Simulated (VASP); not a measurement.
ScF3:

```xyz
4
Lattice="4.0125 0.0000 0.0000 0.0000 4.0125 0.0000 0.0000 0.0000 4.0125" Properties=species:S:1:pos:R:3 pbc="T T T"
Sc    0.0000    0.0000    0.0000
F     0.0000    0.0000    2.0062
F     0.0000    2.0062    0.0000
F     2.0062    0.0000    0.0000
```

Base run:

| Quantity | Value |
| --- | --- |
| Program | VASP 6.6.1 |
| Functional | AM05 |
| Potentials or basis | VASP PAW PBE potentials, release 64 (Sc_sv, F) |
| Cutoff | 520 eV |
| k mesh | 7 × 7 × 7 |
| Occupations | fermi-dirac, width 0.05 eV |
| Spin | no spin polarisation |

Its results: band gap on the k mesh 6.30 eV, indirect (least direct gap 6.79 eV).

Task: After a change of settings the same cell gave: band gap on the k mesh 6.40 eV, indirect (least direct gap 6.88 eV). Which change was it?
A. functional from AM05 to TPSS; further incar settings from ALGO = Fast; EDIFF = 1e-07; NBANDS = 24 to ALGO = Normal; EDIFF = 1e-07; NBANDS = 24
B. functional from AM05 to SCAN; further incar settings from ALGO = Fast; EDIFF = 1e-07; NBANDS = 24 to ALGO = Normal; EDIFF = 1e-06
C. functional from AM05 to rSCAN; further incar settings from ALGO = Fast; EDIFF = 1e-07; NBANDS = 24 to ALGO = Normal; EDIFF = 1e-06
D. functional from AM05 to revPBE; further incar settings from ALGO = Fast; EDIFF = 1e-07; NBANDS = 24 to ALGO = Fast; EDIFF = 1e-06

Result: D.

Timing: 8 timed runs behind this (inputs of 4 atoms) took 39 s to 3.1 min of wall time each (median 1.8 min), on one MPI rank of Intel Xeon 6975P-C (Granite Rapids). Among them: revPBE band structure, 46 s; AM05 band structure, 53 s; TPSS band structure, 2.6 min; rSCAN band structure, 2.9 min; SCAN band structure, 3.1 min. The times give a sense of scale, and aren't a controlled comparison. The hosts were shared, so the times are rough.
